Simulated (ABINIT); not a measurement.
# ZrO2 (P-1) in ABINIT: notebook, part 2 of 2

ABINIT 10.8.3 (patched build). Earlier steps stand in the parts before.

## Step 4: Band structure, PBEsol

Input file run.abi:

```
ndtset 2

pp_dirpath "./"
pseudos "Zr.GGA_PBE-JTH.xml, O.GGA_PBE-JTH.xml"

acell 10.2434498238 10.2542397127 10.8526630446
rprim
     1.0000000000     0.0000000000     0.0000000000
    -0.3571611102     0.9340427942     0.0000000000
    -0.2977402234    -0.4328440473     0.8508800092
ntypat 2
znucl 40 8
natom 9
typat 1 1 1 2 2 2 2 2 2
xred
     0.5000000000     0.0000000000     0.0000000000
     0.6825390900     0.8171148100     0.4996640800
     0.3174609100     0.1828851900     0.5003359200
     0.3264416600     0.8266123100     0.2304471500
     0.8739744400     0.0316541100     0.2855448000
     0.4645998700     0.6253270700     0.7121068200
     0.1260255600     0.9683458900     0.7144552000
     0.5354001300     0.3746729300     0.2878931800
     0.6735583400     0.1733876900     0.7695528500
chkprim 0
chksymtnons 0
tolsym 1.0e-6

ecut 23.0
pawecutdg 45.0
pawxcdev 0

ixc -116133

occopt 3
tsmear 0.05 eV

nstep 100

iomode 3
prtwf 0
prteig 0
prtebands 0
enunit 1
prtden1 1

kptopt1 1
ngkpt1 3 3 3
nshiftk1 1
shiftk1 0.0 0.0 0.0
nband1 44
tolvrs1 1.0e-9

iscf2 -2
getden2 1
nband2 50
nbdbuf2 4
tolwfr2 1.0e-11
kptopt2 -2
ndivsm2 8
prteig2 1
prtvol2 -3
kptbounds2
    -0.5000000000     0.0000000000     0.0000000000
     0.0000000000     0.0000000000     0.0000000000
     0.0000000000     0.0000000000     0.5000000000
```

Potentials or basis: JTH PAW PBE v2.0.

Launch:

```sh
> abinit run.abi > log 2>&1
```

run.abo:

```text
.Version 10.8.3 of ABINIT
 DATASET    1 : space group P-1 (#  2); Bravais aP (primitive triclinic)
================================================================================
 Values of the parameters that define the memory need for DATASET  1.
     intxc =       0    ionmov =       0      iscf =      17    lmnmax =      18
     lnmax =       6     mgfft =      48  mpssoang =       3    mqgrid =    3001
     natom =       9  nloc_mem =       2    nspden =       1   nspinor =       1
    nsppol =       1      nsym =       2    n1xccc =       1    ntypat =       2
    occopt =       3   xclevel =       2
       mpw =        4789          nfft =      110592          nkpt =          14
 PAW method is used; the additional fine FFT grid is defined by:
   mgfftf=        72    nfftf =    294912
================================================================================
================================================================================

 DATASET    2 : space group P-1 (#  2); Bravais aP (primitive triclinic)
================================================================================
 Values of the parameters that define the memory need for DATASET  2.
     intxc =       0    ionmov =       0      iscf =      -2    lmnmax =      18
     lnmax =       6     mgfft =      48  mpssoang =       3    mqgrid =    3001
     natom =       9  nloc_mem =       2    nspden =       1   nspinor =       1
    nsppol =       1      nsym =       2    n1xccc =       1    ntypat =       2
    occopt =       3   xclevel =       2
       mpw =        4778          nfft =      110592          nkpt =          18
 PAW method is used; the additional fine FFT grid is defined by:
[... 918 lines left out ...]
           etotal1    -2.3973901988E+02
            fcart1     2.4093381611E-20 -0.0000000000E+00 -0.0000000000E+00
                      -2.0278366090E-03  1.2214974597E-03  1.7791352101E-05
                       2.0278366090E-03 -1.2214974597E-03 -1.7791352101E-05
                       1.5377108156E-03  2.2577400731E-03  1.4667193482E-03
                      -2.5680494613E-04 -7.4755022107E-04  8.0463753087E-04
                       9.3564567205E-04  5.1181999255E-04 -5.9363067286E-04
                       2.5680494613E-04  7.4755022107E-04 -8.0463753087E-04
                      -9.3564567205E-04 -5.1181999255E-04  5.9363067286E-04
                      -1.5377108156E-03 -2.2577400731E-03 -1.4667193482E-03
            rprim      1.0000000000E+00  0.0000000000E+00  0.0000000000E+00
                      -3.5716111020E-01  9.3404279420E-01  0.0000000000E+00
                      -2.9774022340E-01 -4.3284404730E-01  8.5088000920E-01
           strten1     9.3792703352E-05  9.0034457963E-05  9.0884369378E-05
                      -1.3922668498E-05 -1.0420966945E-05 -7.2191973789E-06
           xangst      2.7103001021E+00  0.0000000000E+00  0.0000000000E+00
                       1.2617643999E+00  2.8993966386E+00  2.4416527673E+00
                       5.1085218107E-01 -3.1680646820E-01  2.4449357730E+00
                      -2.2656565927E-01  3.6167574539E+00  1.1261004023E+00
                       4.1878604143E+00 -5.4937583283E-01  1.3953399474E+00
                       8.8841093295E-02  1.3992450919E+00  3.4797730261E+00
                      -2.4152438333E+00  3.1319660032E+00  3.4912485929E+00
                       1.6837754877E+00  1.1833450784E+00  1.4068155142E+00
                       1.9991822403E+00 -1.0341672835E+00  3.7604881380E+00
             xred      5.0000000000E-01  0.0000000000E+00  0.0000000000E+00
                       6.8253909000E-01  8.1711481000E-01  4.9966408000E-01
                       3.1746091000E-01  1.8288519000E-01  5.0033592000E-01
                       3.2644166000E-01  8.2661231000E-01  2.3044715000E-01
                       8.7397444000E-01  3.1654110000E-02  2.8554480000E-01
                       4.6459987000E-01  6.2532707000E-01  7.1210682000E-01
                       1.2602556000E-01  9.6834589000E-01  7.1445520000E-01
                       5.3540013000E-01  3.7467293000E-01  2.8789318000E-01
                       6.7355834000E-01  1.7338769000E-01  7.6955285000E-01
 Calculation completed.
```

What came out:

| Property | Result |
| --- | --- |
| Free energy | -6523.6311 eV |
| Pressure | -2.7 GPa |
| Largest force | 0.159 eV/Å |
| Band gap on the k mesh | 4.11 eV, indirect (least direct gap 4.44 eV) |
| Band gap along the path | 4.45 eV, direct |
| Valence electrons inside the program's atomic spheres | Zr 8.95, 8.98; O 4.58 |

Forces on the atoms (eV/Å):
```
Zr   0.000  0.000  0.000
Zr  -0.104  0.063  0.001
Zr   0.104 -0.063 -0.001
O    0.079  0.116  0.075
O   -0.013 -0.038  0.041
O    0.048  0.026 -0.031
O    0.013  0.038 -0.041
O   -0.048 -0.026  0.031
O   -0.079 -0.116 -0.075
```

Stress tensor (GPa, compression positive):
```
-2.76  0.21  0.31
 0.21 -2.65  0.41
 0.31  0.41 -2.67
```

Levels at the corners of the path, in eV from the valence-band top:
```
point  band 32  band 33  band 34  band 35  band 36  band 37  band 38  band 39  band 40  band 41
    X    -1.03    -0.83    -0.56    -0.42    -0.38     4.60     4.74     5.05     5.24     5.51
    Γ    -0.95    -0.50    -0.40    -0.07     0.00     4.45     4.88     5.13     5.30     5.48
    Y    -0.91    -0.79    -0.71    -0.36    -0.15     4.59     4.90     5.22     5.27     5.63
```

Caveat: the k mesh is coarse (spacing up to 0.46 Å⁻¹), so the values aren't converged; the PAW data sets were made with another functional, which shifts forces and pressure a little.

## Step 5: The runs side by side

```csv
level,potentials or basis,k mesh,mesh quality,gap on the mesh (eV),pressure (GPa),largest force (eV/Å)
PBE,JTH PAW PBE v2.0,4 × 4 × 4,not flagged,4.06,1.8,0.13
LDA,JTH PAW LDA v2.0,4 × 4 × 4,not flagged,3.96,-6.6,0.44
PBEsol,JTH PAW PBE v2.0,3 × 3 × 3,coarse,4.11,-2.7,0.16
```

Alike in all rows: task band structure; no spin polarisation; cell as given; cutoff (eV) 626; smearing fermi-dirac 0.05 eV.

Caveats: some runs use coarse meshes; the PAW data sets were made with another functional, which shifts forces and pressure a little (some runs).

Total energies depend on the potentials used, so only differences within one code and one set of settings carry meaning.
